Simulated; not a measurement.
**Calculated with an electronic-structure code: YbGe2Pd2, relaxation**

The input file (plane waves):

```yaml
crystal:
  lattice:
    - [0.0, 0.0, 9.89928232]
    - [-4.24052749, 4.24052749, 0.0]
    - [2.12026374, 2.12026374, -4.94964116]
  atoms:
    - { symbol: Yb, position: [0.0, 0.0, 0.0] }
    - { symbol: Yb, position: [0.5, 0.5, 0.0] }
    - { symbol: Ge, position: [0.375, 0.0, 0.0] }
    - { symbol: Ge, position: [0.875, 0.5, 0.0] }
    - { symbol: Ge, position: [0.125, 0.5, 0.0] }
    - { symbol: Ge, position: [0.625, 0.0, 0.0] }
    - { symbol: Pd, position: [0.0, 0.75, 0.5] }
    - { symbol: Pd, position: [0.5, 0.25, 0.5] }
    - { symbol: Pd, position: [0.0, 0.25, 0.5] }
    - { symbol: Pd, position: [0.5, 0.75, 0.5] }
  symmetry: { detect: false, time_reversal: true }
kpoints:
  mp_grid: { grid: [4, 3, 8], shift: [0, 0, 0] }
magnetization:
  spin_polarized: true
scf:
  occupations: { method: fermi_dirac }
  lower_state_search: "off"
hamiltonian:
  pseudopotentials: { kind: paw }
  xc: pbe
  hubbard:
    projectors: all-electron-ortho-atomic
    sites:
      - { species: Pd, l: d, u_eff: 1.56 }
      - { species: Yb, l: f, u_eff: 7.08 }
basis:
  ecutwfc: 420
  fft_grid_basis: typed
relax:
  max_steps: 80
  cell: { p_target: 0.0 }
  f_tol: 0.03
output:
  forces: true
  stress: true
  eigenvalues: true
  bader: true
  populations: true
  elf: true
  write_potential: true
  volumetric_format: npy
  dos:
    e_range: [-12, 8]
    de: 0.05
    projected: { site_lists: { Ge: [Ge], Pd: [Pd], Yb: [Yb] } }
checkpoint:
  read: saved_state
```

Run with:

```bash
dft run input.yaml --threads 2 --pin off --max-ram 4096MiB --backend cpu --events-out ev --progress --plain --runs-dir out
```

Origin of the cell: a database entry, scaled a little.

The smearing width isn't typed, so it takes its default of 0.1 eV.

The saved state is a converged single point of the same cell.

The program first moved the atoms by about 0.01 Å at random, to leave a saddle point that the symmetry would hold.

Steps («new basis» is an SCF on plane waves selected anew at the same cell):

```
step  ΔF (meV/atom)  max force component (eV/Å)  P (GPa)  volume (Å³)  SCF iterations   step was
   1            0.0                       0.734     9.71       178.01               9   accepted
   2          -43.0                       0.045    -0.61       194.63              13   accepted
   3          -43.3                       0.024    -0.10       193.48               8   accepted
   4          -43.4                       0.009     0.02       193.20               9   accepted
   5          -43.4                       0.008     0.02       193.24               8   rejected
   6          -43.4                       0.001     0.00       193.25              10   accepted
   7          -44.0                       0.002     0.01       193.25              11  new basis
```

Step 1, with forces in eV/Å:

```xyz
10
Lattice="0.000 0.000 9.899 -4.241 4.241 0.000 2.120 2.120 -4.950" Properties=species:S:1:pos:R:3:forces:R:3 pbc="T T T" step=1
Yb    0.001   -0.010   -0.002    0.003    0.055    0.030
Yb   -2.118    2.129    4.954   -0.014   -0.005   -0.018
Ge   -0.004    0.008    3.716    0.053   -0.060    0.631
Ge   -2.119    2.127    8.669    0.004   -0.018    0.725
Ge   -2.114    2.124    1.244   -0.100   -0.035   -0.734
Ge   -0.001    0.010    6.186   -0.075   -0.082   -0.688
Pd   -2.129    4.241   -2.480    0.090    0.069    0.055
Pd   -0.007    2.127    2.475    0.108   -0.022    0.026
Pd   -0.006    2.120   -2.467    0.046    0.047   -0.018
Pd   -2.111    4.242    2.479   -0.113    0.052   -0.011
```

Step 2, with forces in eV/Å:

```xyz
10
Lattice="-0.002 0.000 10.174 -4.367 4.369 0.001 2.190 2.190 -5.087" Properties=species:S:1:pos:R:3:forces:R:3 pbc="T T T" step=2
Yb    0.002    0.007    0.005   -0.002   -0.012   -0.007
Yb   -2.187    2.189    5.087    0.003    0.003    0.005
Ge   -0.003    0.005    3.826    0.023   -0.016   -0.008
Ge   -2.185    2.188    8.912   -0.008   -0.004    0.025
Ge   -2.181    2.187    1.270   -0.045   -0.009   -0.033
Ge   -0.002    0.006    6.353   -0.023   -0.024   -0.008
Pd   -2.185    4.375   -2.544    0.029    0.015    0.016
Pd   -0.002    2.190    2.544    0.041    0.007    0.018
Pd    0.001    2.188   -2.538    0.009    0.017   -0.011
Pd   -2.178    4.373    2.547   -0.028    0.023    0.003
```

Step 3, with forces in eV/Å:

```xyz
10
Lattice="-0.001 0.000 10.156 -4.353 4.354 0.000 2.188 2.189 -5.078" Properties=species:S:1:pos:R:3:forces:R:3 pbc="T T T" step=3
Yb    0.001    0.004    0.004   -0.002   -0.002   -0.002
Yb   -2.178    2.182    5.080    0.001   -0.001    0.002
Ge   -0.002    0.005    3.821    0.010   -0.010    0.000
Ge   -2.178    2.181    8.898   -0.003   -0.004    0.017
Ge   -2.176    2.181    1.265   -0.024   -0.008   -0.023
Ge   -0.001    0.005    6.340   -0.015   -0.014   -0.007
Pd   -2.174    4.363   -2.538    0.018    0.007    0.010
Pd    0.002    2.185    2.540    0.024    0.007    0.010
Pd    0.004    2.185   -2.535    0.005    0.011   -0.006
Pd   -2.170    4.362    2.542   -0.014    0.014    0.000
```

Step 7, with forces in eV/Å:

```xyz
10
Lattice="0.000 0.000 10.147 -4.348 4.348 0.000 2.190 2.190 -5.073" Properties=species:S:1:pos:R:3:forces:R:3 pbc="T T T" step=7
Yb   -0.001    0.004    0.003    0.000    0.000    0.000
Yb   -2.175    2.178    5.076    0.000    0.000    0.000
Ge   -0.001    0.004    3.817    0.000    0.000   -0.001
Ge   -2.175    2.178    8.891    0.000    0.000    0.000
Ge   -2.175    2.178    1.261   -0.001    0.000    0.000
Ge   -0.001    0.004    6.335   -0.001   -0.001    0.002
Pd   -2.167    4.360   -2.534    0.001    0.000    0.001
Pd    0.007    2.186    2.539    0.001    0.001    0.001
Pd    0.007    2.186   -2.534    0.000    0.001    0.000
Pd   -2.167    4.360    2.539    0.000    0.001    0.000
```

| Item | Value |
| --- | --- |
| Free energy lowered by | 44.0 meV/atom |
| Volume change | 8.56 % |
| Final pressure | 0.01 GPa |
| Relaxation steps listed | 7 |

Caveats: no spin-orbit coupling, though heavy elements are present; spin is on but no moment was typed; the displaced walk ended near the symmetry of the start; the k mesh is coarse if the cell is a metal; the program displaced the start to leave a saddle point.

Time: 34 min on 2 threads of Arm Neoverse V1, with other jobs on the host, peak memory 1.9 GiB, from a saved density.
